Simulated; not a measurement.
# VSe2: the effect of starting spin order

Crystal: VSe2.

```
Se V
1.0
     3.35500    0.00000    0.00000
    -1.67750    2.90552    0.00000
     0.00000    0.00000    6.13400
Se V
2 1
Direct
  0.66667 0.33333 0.75000
  0.33333 0.66667 0.25000
  0.00000 0.00000 0.00000
```

Alike in all runs:

* Program: an electronic-structure code
* Task: single point
* Functional: PBE
* Potentials or basis: built-in PAW
* Cutoff: 420 eV (not typed: the program's choice for these potentials)
* k mesh: 9 × 9 × 5
* Occupations: fermi-dirac, width 0.05 eV

Q: One run gave: energy over the lowest run 7.5 meV/atom; pressure 2.1 GPa; largest force 0.35 eV/Å; final net moment 0.00 μB; final largest site moment 0.00 μB. Which starting spin order did it use?
A. fm
B. random
C. spin off

A: C.

```tsv
starting spin order	spin	starting moments	energy over the lowest run (meV/atom)	pressure (GPa)	largest force (eV/Å)	final net moment (μB)	final largest site moment (μB)
spin off	no spin polarisation	-	7.5	2.1	0.35	0.00	0.00
fm	collinear spin, ferromagnetic start	[0.0, 0.0, 2.0] μB	0.0	2.9	0.36	0.68	0.66
random	collinear spin, random start	[0.0, 0.0, -1.02] μB	0.0	2.9	0.36	-0.68	0.66
```

Caveats: this functional lacks dispersion, which binds the layers, so the pressure and a relaxed spacing across them are unreliable.

Run times: 3 timed runs behind this (PBE single point; inputs of 3 atoms) needed 1.9 to 6.6 s of wall time each, on 2 threads of Arm Neoverse V2. Launch command: `dft run input.yaml --threads 2 --pin off --max-ram 5632MiB --backend cpu --events-out ev --progress --plain --runs-dir out`. The hosts were shared with other jobs. The program was a development build.
